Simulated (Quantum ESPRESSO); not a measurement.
A calculation with Quantum ESPRESSO 7.5 of LaSb (native input, structure typed inline):

File pw.in:

```
&CONTROL
  calculation = 'scf'
  prefix = 'pwscf'
  outdir = './tmp'
  pseudo_dir = './pseudo'
  tprnfor = .true.
  tstress = .true.
  disk_io = 'low'
/
&SYSTEM
  ibrav = 0
  nat = 2
  ntyp = 2
  ecutwfc = 45
  ecutrho = 360
  nbnd = 20
  occupations = 'smearing'
  smearing = 'fd'
  degauss = 0.00367493
/
&ELECTRONS
  conv_thr = 4d-10
  electron_maxstep = 120
  mixing_beta = 0.5
/
ATOMIC_SPECIES
La   138.9055 la_pbesol_v1.uspp.F.UPF
Sb   121.7600 sb_pbesol_v1.4.uspp.F.UPF
CELL_PARAMETERS angstrom
   0.0000000000    3.2450000000    3.2450000000
   3.2450000000    0.0000000000    3.2450000000
   3.2450000000    3.2450000000    0.0000000000
ATOMIC_POSITIONS crystal
La     0.0000000000    0.0000000000    0.0000000000
Sb     0.5000000000    0.5000000000    0.5000000000
K_POINTS automatic
7 7 7 0 0 0
```

pp_density.in

```
&INPUTPP
  prefix = 'pwscf'
  outdir = './tmp'
  filplot = 'density.dat'
  plot_num = 0
/
&PLOT
  nfile = 1
  filepp(1) = 'density.dat'
  iflag = 3
  output_format = 6
  fileout = 'density.cube'
/
```

The input pp_potential.in:

```
&INPUTPP
  prefix = 'pwscf'
  outdir = './tmp'
  filplot = 'potential.dat'
  plot_num = 11
/
&PLOT
  nfile = 1
  filepp(1) = 'potential.dat'
  iflag = 3
  output_format = 6
  fileout = 'potential.cube'
/
```

Potentials or basis: GBRV 1.5 PBEsol.

Launch:

```sh
$ OMP_NUM_THREADS=1 mpirun -n 2 pw.x -nk 2 -in pw.in > pw.out
$ OMP_NUM_THREADS=1 mpirun -n 1 pp.x -in pp_density.in > pp_density.out
$ OMP_NUM_THREADS=1 mpirun -n 1 pp.x -in pp_potential.in > pp_potential.out
```

Write the same calculation in another form: ASE script, Cartesian positions.

As run:

File run.py:

```python
import numpy as np
from ase.calculators.espresso import Espresso, EspressoProfile
from ase.io import read

atoms = read('LaSb.xyz')

input_data = {
    'control': {'calculation': 'scf', 'prefix': 'pwscf', 'outdir': './tmp', 'tprnfor': True, 'tstress': True, 'disk_io': 'nowf'},
    'system': {'ecutwfc': 45.0, 'ecutrho': 360.0, 'nbnd': 20, 'occupations': 'smearing', 'smearing': 'fd', 'degauss': 0.00367493},
    'electrons': {'conv_thr': 4e-10, 'electron_maxstep': 120, 'mixing_beta': 0.5},
}
pseudopotentials = {'La': 'la_pbesol_v1.uspp.F.UPF', 'Sb': 'sb_pbesol_v1.4.uspp.F.UPF'}
profile = EspressoProfile(command='mpirun -n 2 pw.x -nk 2', pseudo_dir='pseudo')
dft = Espresso(profile=profile, input_data=input_data, pseudopotentials=pseudopotentials, kpts=(7, 7, 7), koffset=(0, 0, 0))
atoms.calc = dft

print(f'energy {atoms.get_potential_energy():.8f} eV')
print('forces (eV/A)')
print(np.round(atoms.get_forces(), 6))
print('stress (eV/A^3, Voigt)')
print(np.round(atoms.get_stress(), 8))
print(f'Fermi level {dft.get_fermi_level():.4f} eV')
```

Contents of LaSb.xyz:

```xyz
2
Lattice="0.0000000000 3.2450000000 3.2450000000 3.2450000000 0.0000000000 3.2450000000 3.2450000000 3.2450000000 0.0000000000" Properties=species:S:1:pos:R:3 pbc="T T T"
La     0.0000000000      0.0000000000      0.0000000000
Sb     3.2450000000      3.2450000000      3.2450000000
```

Potentials or basis: GBRV 1.5 PBEsol.

Run with:

```bash
$ OMP_NUM_THREADS=1 python run.py
```

Both were run:

|  | native input, structure typed inline | ASE script, Cartesian positions |
| --- | --- | --- |
| Pressure | -1.0 GPa | -1.0 GPa |
| Band gap on the k mesh | none (metal or under the smearing width) | none (metal or under the smearing width) |

Keys that steer only the numerical path or the files written may differ.

Time and hardware: of two timed runs behind this (PBEsol single point; inputs of 2 atoms), the shorter needed 21 s of wall time and the longer 27 s, on 2 MPI ranks of Arm Neoverse V1 or Intel Xeon 6975P-C (Granite Rapids). The hosts were shared, so the times are rough.
